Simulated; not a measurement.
# Tl2S: pressure against volume

The task here is to estimate one member of a computed series from the others.

A COD entry behind a cell of this session may itself be a prediction, so a difference from it is no test against experiment.

Computed with an electronic-structure code (DFT LDA, scalar-relativistic, unless a step's input says otherwise).

1 further run of the same task is left out (it didn't finish).

## The starting structure

The structure is trigonal, space group P-3m1 (No. 164). The conventional cell has a = 4.050 Å, b = 4.050 Å, c = 6.063 Å, α = 90.00°, β = 90.00°, γ = 120.00°. Tl (site symmetry 3m) is surrounded by 3 S at 2.87 Å. S (site symmetry -3m) has 6 Tl at 2.87 Å as nearest neighbours.

Coordinates:

```xyz
3
Lattice="4.0500 0.0000 0.0000 -2.0250 3.5074 0.0000 0.0000 0.0000 6.0633" Properties=species:S:1:pos:R:3 pbc="T T T"
Tl    0.0000    2.3383    4.4008
Tl    2.0250    1.1691    1.6626
S     0.0000    0.0000    0.0000
```

Atoms are numbered in the order of the input: Tl1, Tl2, S3.

Set-up of the first run:

The input, input.yaml:

```yaml
crystal:
  lattice:
    - [3.9680270418, 0.0, 0.0]
    - [-1.9840135209, 3.4364122211, 0.0]
    - [0.0, 0.0, 5.9406100321]
  atoms:
    - { symbol: Tl, position: [0.3333333333, 0.6666666667, 0.7258] }
    - { symbol: Tl, position: [0.6666666667, 0.3333333333, 0.2742] }
    - { symbol: S, position: [0.0, 0.0, 0.0] }
kpoints:
  mp_grid: { grid: [8, 8, 5] }
scf:
  occupations: { method: fermi_dirac, width: 0.01 }
hamiltonian:
  xc: lda
  pseudopotentials: { kind: all_electron, lapw: { basis_error: 0.001 } }
output:
  forces: true
  stress: true
  eigenvalues: true
```

Started as:

```
$ dft run input.yaml --threads 1 --pin off --max-ram 3072MiB --backend cpu --events-out ev --progress --plain --runs-dir out
```

Steps of the session up to this table: Volume × 0.9405, LAPW; Volume × 0.9405, PAW; Volume × 0.9405, crystal datasets; Volume × 0.97, LAPW; Volume × 0.97, PAW; Volume × 1.03, LAPW; Volume × 1.03, PAW; Volume × 1.06, LAPW; Volume × 1.06, PAW; Volume × 1.06, crystal datasets.

One table of the session follows, with a row left open; its other results are not shown here.

It belongs to the step «Fits». 

| method | volume (Å³/atom) | F above the lowest (meV/atom) | largest force (eV/Å) |
| --- | --- | --- | --- |
| LAPW | 27.002 | 4.5 | 0.254 |
| LAPW | 27.849 | 0.0 | 0.103 |
| LAPW | 29.571 | 9.4 | 0.196 |
| LAPW | 30.432 | ? | ? |
| PAW | 27.002 | 4.4 | 0.252 |
| PAW | 27.849 | 0.0 | 0.102 |
| PAW | 29.571 | 9.5 | 0.197 |
| PAW | 30.432 | 21.5 | 0.309 |
| crystal datasets | 27.002 | – | 0.254 |
| crystal datasets | 30.432 | – | 0.307 |

Estimate the missing values for LAPW, 30.432.

The run gave: F above the lowest (meV/atom): 21.3; largest force (eV/Å): 0.307.

To keep in mind: Warnings in the runs' records: gradients without spin orbit, crystal datasets made.

Run times: 10 timed runs behind this (inputs of 3 atoms) took 3.7 to 22 s of wall time each (median 7.8 s), on one thread of Intel Xeon Platinum 8488C (Sapphire Rapids). The hosts were shared, and the program was a development build.
